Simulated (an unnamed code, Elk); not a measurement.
## MgS: density and ELF between two neighbours

```
Mg S
1.0
     0.00000    2.60165    2.60165
     2.60165    0.00000    2.60165
     2.60165    2.60165    0.00000
Mg S
1 1
Cartesian
  0.0000 0.0000 0.0000
  2.6016 2.6016 2.6016
```

Atom numbers follow the list: Mg1, S2.

The cell is COD entry 9008672, as deposited and not checked against the literature; nothing was relaxed.

These are results of DFT, PBE, all-electron APW+lo, Dirac cores, scalar-relativistic bands in Elk 11.2.3 with local patches, not measurements.

Sampling and basis: a Γ-centred 8×8×8 k mesh, Fermi–Dirac smearing of 0.0272 eV, R·Kmax = 8 on the mean sphere radius, lmax = 10, no spin polarisation; Elk's stock basis has no local orbital for empty d or f shells, so empty levels can lie too high; the unnamed code's LAPW agrees with Elk's plain run of this crystal within 0.15 eV in the gap (where the two part, Elk's levels and gaps are left out).

The line runs from the nucleus of S2 to its nearest neighbour, Mg1 or a periodic image of it, 2.602 Å away.

Sphere radii: Mg 2.20, S 2.20 bohr.

The ELF can kink where the line crosses a sphere's surface.

Problem. What are the place and value of the density minimum between the two nuclei?

Solution. 0.16 e/Å³, about 1.59 Å from S2, where the ELF is 0.08.

The profile (rows next to the minimum left out):

```tsv
x (Å)	density (e/Å³)	ELF
0.088	234	0.23
0.265	27.8	0.84
0.441	2.81	0.11
0.617	1.31	0.37
0.794	0.949	0.82
0.970	0.622	0.87
1.146	0.395	0.85
2.028	1.56	0.62
2.205	7.77	0.86
2.381	32.6	0.72
```

Wall time with 2 atoms in the input: unnamed code, 5.9 s, on one thread of Arm Neoverse N1 (where recorded). Some hosts were shared, and the unnamed code was a development build.
